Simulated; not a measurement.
# Ni₃Sn: one input, then a changed one

The geometry is COD entry 9014799, unchecked; take it as a test cell. The listed cell was then made from it by scaling, straining or moving an atom.

First run: DFT, LDA, PAW with the program's default frozen-core files, scalar-relativistic.

Command: `dft run input.yaml --threads 1 --pin off --max-ram 6144MiB --backend cpu --events-out ev --progress --plain --runs-dir out` The run took 32 s on 1 thread of Intel(R) Xeon(R) 6975P-C (Granite Rapids), with other jobs on the host, peak memory 0.55 GiB.

```yaml
crystal:
  lattice:
    - [3.6971711579, 0.0, 0.0]
    - [0.0, 3.6971711579, 0.0]
    - [0.0, 0.0, 3.6971711579]
  atoms:
    - { symbol: Ni, position: [0.0, 0.5, 0.5], spin: 1.5 }
    - { symbol: Ni, position: [0.5, 0.0, 0.5], spin: 1.5 }
    - { symbol: Ni, position: [0.5, 0.5, 0.0], spin: 1.5 }
    - { symbol: Sn, position: [0.0, 0.0, 0.0] }
magnetization:
  spin_polarized: true
kpoints:
  mp_grid: { grid: [9, 9, 9] }
scf:
  occupations: { method: fermi_dirac, width: 0.05 }
hamiltonian:
  xc: lda
  pseudopotentials: { kind: paw }
output:
  forces: true
  stress: true
  efg: { contact_densities: true }
relax:
  f_tol: 0.005
  max_steps: 80
  cell: {}
```

Result: converged; relaxed volume 12.039 Å³/atom; moment 0.00 μB; 50 SCF iterations in all.

No spin–orbit coupling, which matters for the heavy atoms here.

The input is then changed:

```diff
@@ -14,5 +14,6 @@
   mp_grid: { grid: [9, 9, 9] }
 scf:
-  occupations: { method: fermi_dirac, width: 0.05 }
+  occupations: { method: cold, width: 0.1 }
+  algorithm: direct_min
 hamiltonian:
   xc: lda
@@ -22,4 +23,8 @@
   stress: true
   efg: { contact_densities: true }
+  write_density: true
+  write_potential: true
+  elf: true
+  volumetric_format: npy
 relax:
   f_tol: 0.005
```

(1) Predict the outcome of the changed run.

## Answers

(1) It converged; energy at zero smearing +0.1 meV/atom from the first run; relaxed volume 12.036 Å³/atom; moment 0.00 μB; 51 SCF iterations in all.
